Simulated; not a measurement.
Computed with DFT PBE, scalar-relativistic, plane waves, PAW. Settings: cutoff 420 eV, Γ-centred meshes no coarser than 0.19 Å⁻¹ for metals and 0.3 Å⁻¹ for insulators (2π included), Gaussian smearing.

Temperature and zero-point effects are left out. The comparison covers the computed candidates alone. For metals, differences of a few meV/atom aren't resolved. No run is spin-polarised.

Order these relaxed structures of NiGe by energy, lowest first, with the energy over the lowest of them.
A.

```cif
data_structure
_symmetry_space_group_name_H-M 'Pmma'
_symmetry_Int_Tables_number 51
_cell_length_a 4.6229
_cell_length_b 2.7829
_cell_length_c 4.1404
_cell_angle_alpha 90.000
_cell_angle_beta 90.000
_cell_angle_gamma 90.000
_cell_volume 53.27
loop_
_atom_site_label
_atom_site_type_symbol
_atom_site_symmetry_multiplicity
_atom_site_Wyckoff_symbol
_atom_site_fract_x
_atom_site_fract_y
_atom_site_fract_z
_atom_site_occupancy
Ni1 Ni 2 e 0.75000 0.00000 0.68565 1
Ge1 Ge 2 f 0.75000 0.50000 0.20383 1
```

B.

```cif
data_structure
_symmetry_space_group_name_H-M 'Fd-3m:1'
_symmetry_Int_Tables_number 227
_cell_length_a 6.0386
_cell_length_b 6.0386
_cell_length_c 6.0386
_cell_angle_alpha 90.000
_cell_angle_beta 90.000
_cell_angle_gamma 90.000
_cell_volume 220.20
loop_
_atom_site_label
_atom_site_type_symbol
_atom_site_symmetry_multiplicity
_atom_site_Wyckoff_symbol
_atom_site_fract_x
_atom_site_fract_y
_atom_site_fract_z
_atom_site_occupancy
Ni1 Ni 8 b 0.00000 0.00000 0.50000 1
Ge1 Ge 8 a 0.50000 0.00000 0.50000 1
```

C.

```cif
data_structure
_symmetry_space_group_name_H-M 'Pnma'
_symmetry_Int_Tables_number 62
_cell_length_a 5.3967
_cell_length_b 3.4809
_cell_length_c 5.8461
_cell_angle_alpha 90.000
_cell_angle_beta 90.000
_cell_angle_gamma 90.000
_cell_volume 109.82
loop_
_atom_site_label
_atom_site_type_symbol
_atom_site_symmetry_multiplicity
_atom_site_Wyckoff_symbol
_atom_site_fract_x
_atom_site_fract_y
_atom_site_fract_z
_atom_site_occupancy
Ni1 Ni 4 c 0.99428 0.75000 0.19018 1
Ge1 Ge 4 c 0.81033 0.75000 0.58743 1
```

D.

```cif
data_structure
_symmetry_space_group_name_H-M 'Pm-3m'
_symmetry_Int_Tables_number 221
_cell_length_a 2.9767
_cell_length_b 2.9767
_cell_length_c 2.9767
_cell_angle_alpha 90.000
_cell_angle_beta 90.000
_cell_angle_gamma 90.000
_cell_volume 26.38
loop_
_atom_site_label
_atom_site_type_symbol
_atom_site_symmetry_multiplicity
_atom_site_Wyckoff_symbol
_atom_site_fract_x
_atom_site_fract_y
_atom_site_fract_z
_atom_site_occupancy
Ni1 Ni 1 a 0.00000 0.00000 0.00000 1
Ge1 Ge 1 b 0.50000 0.50000 0.50000 1
```

E.

```cif
data_structure
_symmetry_space_group_name_H-M 'F-43m'
_symmetry_Int_Tables_number 216
_cell_length_a 5.3262
_cell_length_b 5.3262
_cell_length_c 5.3262
_cell_angle_alpha 90.000
_cell_angle_beta 90.000
_cell_angle_gamma 90.000
_cell_volume 151.10
loop_
_atom_site_label
_atom_site_type_symbol
_atom_site_symmetry_multiplicity
_atom_site_Wyckoff_symbol
_atom_site_fract_x
_atom_site_fract_y
_atom_site_fract_z
_atom_site_occupancy
Ni1 Ni 4 a 0.00000 0.00000 0.00000 1
Ge1 Ge 4 c 0.25000 0.25000 0.25000 1
```

C (0 meV/atom), A (240 meV/atom), D (248 meV/atom), B (483 meV/atom), E (577 meV/atom).

Run times: 10 of the runs behind this (PBE cell relaxation) took 5.7 s to 11 min of wall time each (median 1.7 min), on 1 to 2 threads of various AMD EPYC, Arm Neoverse and Intel Xeon processors (where recorded). Launch command of the longest: `dft run input.yaml --threads 1 --pin off --max-ram 2560MiB --backend cpu --events-out ev --progress --plain --runs-dir out`. Some hosts were shared, so the times are rough. The program was a development build.
